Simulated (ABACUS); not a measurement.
InP:

```
CELL_PARAMETERS angstrom
4.16811 0.00000 0.00000
-2.08406 3.60969 0.00000
0.00000 0.00000 6.83999
ATOMIC_POSITIONS crystal
In 0.33333 0.66667 0.00020
In 0.66667 0.33333 0.50020
P 0.33333 0.66667 0.37480
P 0.66667 0.33333 0.87480
```

Measurements of this composition are mostly on another form, of space group No. 216.

```yaml
Program: ABACUS 3.10.1
Task: relaxation of cell and atoms
Functional: PBE
Potentials_or_basis: PseudoDojo NC SR 0.4.1 PBE standard
Cutoff: 966 eV
Density_cutoff: 3864 eV
Basis: plane waves
k_mesh: 6 × 6 × 3
Occupations: fermi-dirac, width 0.05 eV
Spin: no spin polarisation
```

At the start: pressure 1.8 GPa; volume 25.73 Å³/atom.

Question: How do energy, volume and symmetry change on relaxing?

Answer: Over 3 steps the energy falls by 4.1 meV/atom and the volume is 26.45 Å³/atom (+2.8 %); space group P6_3mc (No. 186, to 0.05 Å).

The path:
```
step  energy change (eV)  largest force (eV/Å)  pressure (GPa)  volume (Å³)
   1              0.0000                0.0072            1.81       102.91
   2             -0.0034                0.0049            1.60       103.23
   3             -0.0164                0.0132            0.06       105.79
```

Final structure:
```
In P
1.0
     4.20652    0.00000    0.00000
    -2.10326    3.64296    0.00000
     0.00000    0.00000    6.90333
In P
2 2
Cartesian
  0.0000 2.4286 0.0021
  2.1033 1.2143 3.4537
  0.0000 2.4286 2.5867
  2.1033 1.2143 6.0383
```

Caveat: there are fewer bands than atomic start orbitals, so a level may be missed at k points of high symmetry.

The PBE cell relaxation behind this (4 atoms in its input) took 49 s of wall time on 4 MPI ranks of Intel Xeon Platinum 8259CL (Skylake/Cascade Lake). The host was shared with other jobs.
